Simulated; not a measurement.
**YMnO3 at several levels of theory**

One geometry, relaxed with PBE, and single points on it; plane waves with PAW potentials, scalar-relativistic unless the row names spin-orbit coupling. Collinear spin, ending at 8.0 μB a primitive cell. +U rows take U_eff Mn 3.90 eV on the d shells. Meshes are on the primitive cell of 10 atoms. Gaps are the least over mesh and band path; pressure is positive in compression. Smearing is Gaussian, 0.10 eV.

```
CELL_PARAMETERS angstrom
3.60536 0.00000 0.00000
-1.80268 3.12234 0.00000
0.00000 0.00000 11.30519
ATOMIC_POSITIONS crystal
Y 0.00000 0.00000 0.00000
Y 0.00000 0.00000 0.50000
Mn 0.33333 0.66667 0.25000
Mn 0.66667 0.33333 0.75000
O 0.00000 0.00000 0.25000
O 0.00000 0.00000 0.75000
O 0.33333 0.66667 0.08442
O 0.66667 0.33333 0.58442
O 0.33333 0.66667 0.41558
O 0.66667 0.33333 0.91558
```

```tsv
level	cutoff (eV)	k mesh	gap (eV)	pressure (GPa)	largest moment (μB)	rough cost with bands (core-min)
PBE	420	12×12×4	0	0.0	3.15	5
```

Problem. What do r2SCAN, PBE+U, LDA give on the same cell?

Solution.
```
 level cutoff (eV) k mesh gap (eV) pressure (GPa) largest moment (μB) rough cost with bands (core-min)
r2SCAN          500  12×12×4         0            -3.1                 3.26                                11
 PBE+U          420  12×12×4         0             2.4                 3.34                                 7
   LDA          420  12×12×4         0           -10.9                 3.11                                 6
```

The state reached may not be the lowest one. Moments started parallel, and an antiferromagnetic order may lie lower.

Hardware used for the timed runs behind this: 2 threads of Arm Neoverse V1. The hosts were shared with other jobs. The program was a development build.
